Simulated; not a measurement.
# MoS2: the effect of functional

MoS2, a slab with vacuum:

```
Mo S
1.0
     3.18454    0.00000    0.00000
    -1.59227    2.75789    0.00000
     0.00000    0.00000   21.67053
Mo S
2 4
Cartesian
  0.0000 1.8386 18.4451
  1.5923 0.9193 3.2254
  1.5923 0.9193 16.8949
  0.0000 1.8386 1.6741
  1.5923 0.9193 19.9965
  0.0000 1.8386 4.7756
```

Alike in all runs:

* Program: an electronic-structure code
* Task: band structure
* Potentials or basis: all-electron LAPW, scalar-relativistic
* Basis error allowed: 0.002 eV/atom
* k mesh: 10 × 10 × 2
* Occupations: fermi-dirac, width 0.05 eV
* Spin: no spin polarisation

| functional | cutoff | gap on the mesh (eV) | largest force (eV/Å) |
| --- | --- | --- | --- |
| PBEsol | 241 eV (chosen from the basis error) | 1.38 | 0.13 |
| LDA | 242 eV (chosen from the basis error) | ? | ? |
| r2SCAN | 241 eV (chosen from the basis error) | 1.47 | 0.03 |

**Question.** What does the run with functional LDA give?

**Answer.** gap on the mesh 1.36 eV; largest force 0.38 eV/Å.

A k mesh can miss the band edges.

Wall times with 6 atoms in the input: LDA band structure, 66 s; r2SCAN band structure, 73 s; PBEsol band structure, 73 s. They ran on 4 threads of Intel Xeon at 2.5 GHz (Skylake/Cascade Lake). This isn't a like-for-like benchmark. The hosts were shared, and the program was a development build.
